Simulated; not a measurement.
The system is Al.

```xyz
1
Lattice="-1.5912 1.5912 1.5912 1.5912 -1.5912 1.5912 1.5912 1.5912 -1.5912" Properties=species:S:1:pos:R:3 pbc="T T T"
Al    0.0000    0.0000    0.0000
```

This isn't the form of Al at room conditions, which is fcc.

```yaml
Program: an electronic-structure code
Task: relaxation of cell and atoms
Functional: RPBE
Dispersion: D3(BJ)
Potentials_or_basis: built-in PAW
Cutoff: "420 eV (not typed: the program's choice for these potentials)"
k_mesh: 12 × 12 × 12
Occupations: fermi-dirac, width 0.05 eV
Spin: no spin polarisation
```

At the start: volume 16.12 Å³/atom.

Problem. Where does the relaxation end?

Solution. It ends after 7 steps and the volume is 13.50 Å³/atom (-16.2 %); space group Im-3m (No. 229, to 0.05 Å).

The path:
```
step  energy change (eV)  largest force (eV/Å)  volume (Å³)
   1              0.0000                0.0000        16.12
   2             -0.1494                0.0000        13.87
   3             -0.1531                0.0000        13.40
   4             -0.1534                0.0000        13.51
   5             -0.1529                0.0000        13.51
   6             -0.1529                0.0000        13.50
   7             -0.1529                0.0000        13.50
```

Final structure:
```cif
data_structure
_symmetry_space_group_name_H-M 'P 1'
_symmetry_Int_Tables_number 1
_cell_length_a 2.5981
_cell_length_b 2.5981
_cell_length_c 2.5981
_cell_angle_alpha 109.471
_cell_angle_beta 109.471
_cell_angle_gamma 109.471
_cell_volume 13.50
loop_
_atom_site_label
_atom_site_type_symbol
_atom_site_fract_x
_atom_site_fract_y
_atom_site_fract_z
_atom_site_occupancy
Al1 Al 0.00000 0.00000 0.00000 1
```

Caveat: the volume moved by over 15 %; the plane-wave basis is chosen anew once the cell has moved, so the energies of steps on either side of that aren't comparable; pairwise dispersion overbinds metals, which lowers pressure and volume; the PAW data sets come from PBE, with cores solved anew for the run's functional, which leaves a small shift of forces and pressure.

Cost: the RPBE+D3(BJ) cell relaxation behind this needed 2.1 s of wall time on 2 threads of Arm Neoverse V2, with a peak memory of 0.25 GiB. Command: `dft run input.yaml --threads 2 --pin off --max-ram 5632MiB --backend cpu --events-out ev --progress --plain --runs-dir out`. The host was shared, and the program was a development build.
